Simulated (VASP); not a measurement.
WCl6:

```
W Cl
1.0
     3.04400    1.75745    5.56000
    -3.04400    1.75745    5.56000
     0.00000   -3.51491    5.56000
W Cl
1 6
Direct
  0.00000 0.00000 0.00000
  0.92000 0.21500 0.62500
  0.21500 0.62500 0.92000
  0.62500 0.92000 0.21500
  0.08000 0.78500 0.37500
  0.78500 0.37500 0.08000
  0.37500 0.08000 0.78500
```

* Program: VASP 6.6.1
* Task: single point
* Functional: PBE
* Potentials or basis: VASP PAW PBE potentials, release 64 (W_sv, Cl)
* Cutoff: 520 eV
* k mesh: 5 × 5 × 5
* Occupations: fermi-dirac, width 0.05 eV
* Spin: no spin polarisation

On this cell: pressure 7.3 GPa; largest force 1.508 eV/Å; band gap on the k mesh 1.85 eV, indirect (least direct gap 1.96 eV).

The same run follows on a disturbed copy (atoms moved at random, drawn with an rms of 0.05 Å):

```
W Cl
1.0
     3.04400    1.75745    5.56000
    -3.04400    1.75745    5.56000
     0.00000   -3.51491    5.56000
W Cl
1 6
Direct
  0.99760 0.00473 0.99494
  0.92455 0.21050 0.62393
  0.21990 0.62513 0.91582
  0.62487 0.91890 0.21921
  0.07284 0.78196 0.37713
  0.78944 0.36812 0.08764
  0.37699 0.08239 0.78839
```

What does the disturbed cell give?

The energy moves by +4.5 meV/atom; pressure 7.3 GPa; largest force 1.963 eV/Å; band gap on the k mesh 1.83 eV, indirect (least direct gap 1.92 eV).

Forces in eV/Å, atoms in the order of the input:
```
W    0.726 -0.312  0.414
Cl  -0.971  1.480 -0.850
Cl   1.208  0.001 -0.443
Cl  -0.678 -1.082 -0.684
Cl   0.830 -1.073  0.567
Cl  -1.654  0.074  0.667
Cl   0.539  0.913  0.329
```

Stress tensor (GPa, compression positive):
```
 8.24 -0.64  0.14
-0.64  7.70 -0.57
 0.14 -0.57  5.97
```

Caveats: spin-orbit coupling is left out, which moves the levels of the heavy elements; an odd mesh through Γ misses points on the zone boundary, where band edges often lie; forces of over 1 eV/Å show positions far from the minimum, so gaps and moduli don't describe the material at rest (some runs).

Cost: of two timed runs behind this (PBE single point; inputs of 7 atoms), the shorter took 3.4 min of wall time and the longer 9.6 min, on one MPI rank of Intel Xeon Platinum 8259CL (Skylake/Cascade Lake). Launch command: `mpirun -np 1 vasp_std > vasp.out`. The hosts were shared, so the times are rough.
